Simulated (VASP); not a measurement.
# NbH (I4/mmm) in VASP: a series of runs, part 2 of 2

VASP 6.6.1. Earlier steps stand in the parts before.

## Step 4: Single point, PBEsol

Input file INCAR:

```
PREC = Accurate
ENCUT = 520
EDIFF = 1E-6
ISMEAR = 0
SIGMA = 0.15
LREAL = F
LASPH = T
NELM = 100
ALGO = Fast
ISIF = 2
LWAVE = F
LCHARG = T
GGA = PS
LELF = T
LVHAR = T
NBANDS = 14
```

Input file KPOINTS:

```
regular mesh
0
Gamma
  22 22 22
```

Input file POSCAR:

```
NbH
1.0
   -1.5567131207      1.5567131207      2.1144755840
    1.5567131207     -1.5567131207      2.1144755840
    1.5567131207      1.5567131207     -2.1144755840
Nb H
1 1
Direct
    0.0000000000      0.0000000000      0.0000000000
    0.5000000000      0.5000000000      0.0000000000
```

Potentials or basis: VASP PAW PBE potentials, release 64 (Nb_sv, H).

On the command line:

```sh
cat potpaw_PBE.64/Nb_sv/POTCAR potpaw_PBE.64/H/POTCAR > POTCAR
mpirun -np 1 vasp_std > vasp.out
```

OUTCAR:

```text
PREC = Accurate
   ENCUT = 520
   EDIFF = 1E-6
   ISMEAR = 0
   LREAL = F
   LASPH = T
   NELM = 100
   ISIF = 2
   GGA = PS

 ion  position               nearest neighbor table
   1  0.000  0.000  0.000-
   2  0.500  0.500  0.000-

  LATTYP: Found a body centered tetragonal cell.
 ALAT       =     3.1134262414
 C/A-ratio  =     1.3582949587

  Lattice vectors:

 A1 = (  -1.5567131207,   1.5567131207,   2.1144755840)
 A2 = (   1.5567131207,  -1.5567131207,   2.1144755840)
 A3 = (   1.5567131207,   1.5567131207,  -2.1144755840)

Analysis of symmetry for initial positions (statically):
=====================================================================
 Subroutine PRICEL returns:
 Original cell was already a primitive cell.

 Routine SETGRP: Setting up the symmetry group for a
 body centered tetragonal supercell.

 Subroutine GETGRP returns: Found 16 space group operations
 (whereof 16 operations were pure point group operations)
 out of a pool of 16 trial point group operations.

The static configuration has the point symmetry D_4h.

Analysis of symmetry for dynamics (positions and initial velocities):
=====================================================================
 Subroutine PRICEL returns:
 Original cell was already a primitive cell.

 Routine SETGRP: Setting up the symmetry group for a
 body centered tetragonal supercell.

 Subroutine GETGRP returns: Found 16 space group operations
 (whereof 16 operations were pure point group operations)
 out of a pool of 16 trial point group operations.

The dynamic configuration has the point symmetry D_4h.

 Subroutine INISYM returns: Found 16 space group operations
 (whereof 16 operations are pure point group operations),
 and found     1 'primitive' translations

----------------------------------------------------------------------------------------

                                     Primitive cell

  volume of cell :      20.4965

  direct lattice vectors                    reciprocal lattice vectors
    -1.556713121  1.556713121  2.114475584     0.000000000  0.321189559  0.236465251
     1.556713121 -1.556713121  2.114475584     0.321189559  0.000000000  0.236465251
     1.556713121  1.556713121 -2.114475584     0.321189559  0.321189559  0.000000000

  length of vectors
     3.052493813  3.052493813  3.052493813     0.398846521  0.398846521  0.454230630

  position of ions in fractional coordinates (direct lattice)
     0.000000000  0.000000000  0.000000000
     0.500000000  0.500000000  0.000000000

  ion indices of the primitive-cell ions
   primitive index   ion index
                 1           1
                 2           2

----------------------------------------------------------------------------------------

 KPOINTS: regular mesh

Automatic generation of k-mesh.
 Grid dimensions read from file:
 generate k-points for:   22   22   22

 Generating k-lattice:

  Cartesian coordinates                     Fractional coordinates (reciprocal lattice)
     0.000000000  0.014599525  0.010748421     0.045454545  0.000000000 -0.000000000
[... 41 lines left out ...]
   k-points           NKPTS =    834   k-points in BZ     NKDIM =    834   number of bands    NBANDS=     14
   number of dos      NEDOS =    301   number of ions     NIONS =      2
   total plane-waves  NPLWV =  13824
   dimension x,y,z NGX =    24 NGY =   24 NGZ =   24
   dimension x,y,z NGXF=    48 NGYF=   48 NGZF=   48
   ions per type =               1   1
   NGX,Y,Z   is equivalent  to a cutoff of  13.07, 13.07, 13.07 a.u.
   NGXF,Y,Z  is equivalent  to a cutoff of  26.14, 26.14, 26.14 a.u.
 SYSTEM =  unknown system
   PREC   = accura    normal or accurate (medium, high low for compatibility)
   ISTART =      0    job   : 0-new  1-cont  2-samecut
   ICHARG =      2    charge: 1-file 2-atom 10-const
   ISPIN  =      1    spin polarized calculation?
   LNONCOLLINEAR =      F non collinear calculations
   LSORBIT =      F    spin-orbit coupling
   LASPH  =      T    aspherical Exc in radial PAW
   ENCUT  =  520.0 eV  38.22 Ry    6.18 a.u.   5.68  5.68  5.68*2*pi/ulx,y,z
   NELM   =    100;   NELMIN=  2; NELMDL= -5     # of ELM steps
   EDIFF  = 0.1E-05   stopping-criterion for ELM
   LREAL  =      F    real-space projection
   EDIFFG = 0.1E-04   stopping-criterion for IOM
   NSW    =      0    number of steps for IOM
   IBRION =     -1    ionic relax: 0-MD 1-quasi-New 2-CG
   NFREE  =      0    steps in history (QN), initial steepest desc. (CG)
   ISIF   =      2    stress and relaxation
   ISYM   =      2    0-nonsym 1-usesym 2-fastsym
   POTIM  = 0.5000    time-step for ionic-motion
   TEBEG  =    0.0;   TEEND  =   0.0 temperature during run
   PSTRESS=    0.0 pullay stress
   NELECT =      14.0000    total number of electrons
   NUPDOWN=      -1.0000    fix difference up-down
   EMIN   =  10.00;   EMAX   =-10.00  energy-range for DOS
   EFERMI =   0.00;   METHOD = LEGACY
   ISMEAR =     0;   SIGMA  =   0.15  broadening in eV -4-tet -1-fermi 0-gaus
   EFERMI_NEDOS =   21; number of points for ismear=-14 and -15
   IALGO  =     68    algorithm
   IMIX   =      4    mixing-type and parameters
     AMIX     =   0.40;   BMIX     =  1.00
     AMIX_MAG =   1.60;   BMIX_MAG =  1.00
  volume/ion in A,a.u.               =      10.25        69.16
  Fermi-wavevector in a.u.,A,eV,Ry     =   1.441753  2.724518 28.281778  2.078652
  Thomas-Fermi vector in A             =   2.560350
   LORBIT       =      0    0 simple, 1 ext, 2 COOP (PROOUT), +10 PAW based schemes
   GGA     = PS    functional components
   LHFCALC =     F    Hartree Fock is set to
   AEXX    =    0.0000 exact exchange contribution
   IVDW    =     0    specifies the selected vdW correction
   LEPSILON=     F    determine dielectric tensor
   LRPA    =     F    only Hartree local field effects (RPA)
 non-spin polarized calculation
 RMM-DIIS sequential band-by-band and
 Gauss-broadening in eV      SIGMA  =   0.15
  energy-cutoff  :      520.00
  volume of cell :       20.50
 maximum number of plane-waves:       562
   NGX = 11   NGY = 11   NGZ = 11

 number of electron      14.0000000 magnetization

 Free energy of the ion-electron system (eV)
  ---------------------------------------------------
  ext. energy  EPLUGINS =         0.00000000
  ---------------------------------------------------
  free energy    TOTEN  =       -14.60611952 eV

  energy without entropy =      -14.59207948  energy(sigma->0) =      -14.59909950

 E-fermi :  10.7245     XC(G=0): -12.5310

 val. band max:       10.7230020343   @ k =  -0.1818  -0.4091   0.0909
 cond. band min:      10.7254152601   @ k =  -0.0455  -0.0909   0.0455
 fundamental gap:      0.0024132258
 Fermi energy:        10.7245169150

 k-point     1 :       0.0000    0.0000    0.0000
  band No.  band energies     occupation
      1     -44.1011      2.00000
      2     -19.6891      2.00000
      3     -19.6891      2.00000
      4     -19.6802      2.00000
      5       1.3218      2.00000
      6      10.4353      1.99361
      7      10.4353      1.99361
      8      10.8559      0.21533
      9      12.4878      0.00000
     10      12.9581      0.00000
     11      19.8435      0.00000
     12      22.0508      0.00000
     13      23.9209      0.00000
     14      23.9209      0.00000
[... 377 lines left out ...]
      1     -43.9617      2.00000
      2     -20.6281      2.00000
      3     -19.8385      2.00000
      4     -19.7828      2.00000
      5       5.4206      2.00000
      6       7.0711      2.00000
      7       9.8876      2.00000
      8      10.3684      1.99921
      9      14.3483      0.00000
     10      14.5653      0.00000
     11      17.7911      0.00000
     12      20.4030      0.00000
     13      26.4515      0.00000
     14      26.8662      0.00000

 [... further k-points ...]

------------------------ aborting loop because EDIFF is reached ----------------------------------------

  FORCE on cell =-STRESS in cart. coord.  units (eV):
  Direction    XX          YY          ZZ          XY          YZ          ZX
  --------------------------------------------------------------------------------------
  -------------------------------------------------------------------------------------
  Total       -1.0104515     -1.0104515     -1.2829219      0.0000000      0.0000000      0.0000000
  in kB      -78.9852924    -78.9852924   -100.2838435      0.0000000      0.0000000      0.0000000
  external PRESSURE =     -86.0848094 kB  Pullay stress =       0.0000000 kB

 VOLUME and BASIS-vectors are now :
 -----------------------------------------------------------------------------
  energy-cutoff  :      520.00
  volume of cell :       20.50
      direct lattice vectors                 reciprocal lattice vectors
    -1.556713121  1.556713121  2.114475584     0.000000000  0.321189559  0.236465251
     1.556713121 -1.556713121  2.114475584     0.321189559  0.000000000  0.236465251
     1.556713121  1.556713121 -2.114475584     0.321189559  0.321189559  0.000000000

 POSITION                                       TOTAL-FORCE (eV/Angst)
 -----------------------------------------------------------------------------------
      0.00000      0.00000      0.00000         0.000000     -0.000000      0.000000
      0.00000      0.00000      2.11448        -0.000000      0.000000     -0.000000
 -----------------------------------------------------------------------------------
    total drift:                               -0.000000      0.000000     -0.000000

  FREE ENERGIE OF THE ION-ELECTRON SYSTEM (eV)
  ---------------------------------------------------
  free  energy   TOTEN  =       -14.6061195152 eV

  energy  without entropy=      -14.5920794850  energy(sigma->0) =      -14.59909950
```

stdout:

```text
POSCAR found type information on POSCAR NbH
 POSCAR found :  2 types and       2 ions
 scaLAPACK will be used
 -----------------------------------------------------------------------------
|                                                                             |
|                                                                             |
|     You enforced a specific xc type in the INCAR file but a different       |
|     I HOPE YOU KNOW WHAT YOU ARE DOING!                                     |
|                                                                             |
 -----------------------------------------------------------------------------

 LDA part: xc-table for (Slater+PW92), standard interpolation
 POSCAR, INCAR and KPOINTS ok, starting setup
 FFT: planning ... GRIDC
 FFT: planning ... GRID_SOFT
 FFT: planning ... GRID
 WAVECAR not read
 entering main loop
WARNING in EDDRMM: call to ZHEGV failed, returncode =   6  3     11
WARNING in EDDRMM: call to ZHEGV failed, returncode =   6  3     12
WARNING in EDDRMM: call to ZHEGV failed, returncode =   6  3      6
WARNING in EDDRMM: call to ZHEGV failed, returncode =   6  3     13
WARNING in EDDRMM: call to ZHEGV failed, returncode =   6  3     14
WARNING in EDDRMM: call to ZHEGV failed, returncode =   6  3     11
WARNING in EDDRMM: call to ZHEGV failed, returncode =   6  3     11
WARNING in EDDRMM: call to ZHEGV failed, returncode =   8  4     13
WARNING in EDDRMM: call to ZHEGV failed, returncode =   6  3     13
```

Wall time 2.1 min (1 thread of Intel Xeon 6975P-C (Granite Rapids), shared host); peak memory 0.34 GiB.

Results:

```
Free energy            : -14.6061 eV
Pressure               : -8.6 GPa
Band gap on the k mesh : none (metal or under the smearing width)
```

Stress tensor (GPa, compression positive):
```
 -7.90   0.00   0.00
  0.00  -7.90   0.00
  0.00   0.00 -10.03
```

Levels at points of the mesh, in eV from the Fermi level:
| k point | band 3 | band 4 | band 5 | band 6 | band 7 | band 8 | band 9 | band 10 | band 11 | band 12 |
| --- | --- | --- | --- | --- | --- | --- | --- | --- | --- | --- |
| (0.00, 0.00, 0.00) | -30.41 | -30.40 | -9.40 | -0.29 | -0.29 | 0.13 | 1.76 | 2.23 | 9.12 | 11.33 |
| (0.50, 0.00, 0.00) | -30.56 | -30.50 | -4.71 | -4.19 | -0.90 | -0.47 | 3.77 | 4.06 | 7.69 | 8.65 |
| (0.50, 0.50, 0.00) | -30.76 | -30.69 | -7.80 | -3.24 | 1.93 | 3.76 | 4.34 | 4.75 | 8.20 | 8.88 |
| (0.50, 0.50, 0.50) | -30.79 | -30.79 | -7.80 | -3.33 | 2.62 | 3.80 | 4.57 | 4.57 | 8.57 | 8.57 |

Caveat: the PAW data sets were made with another functional, which shifts forces and pressure a little.
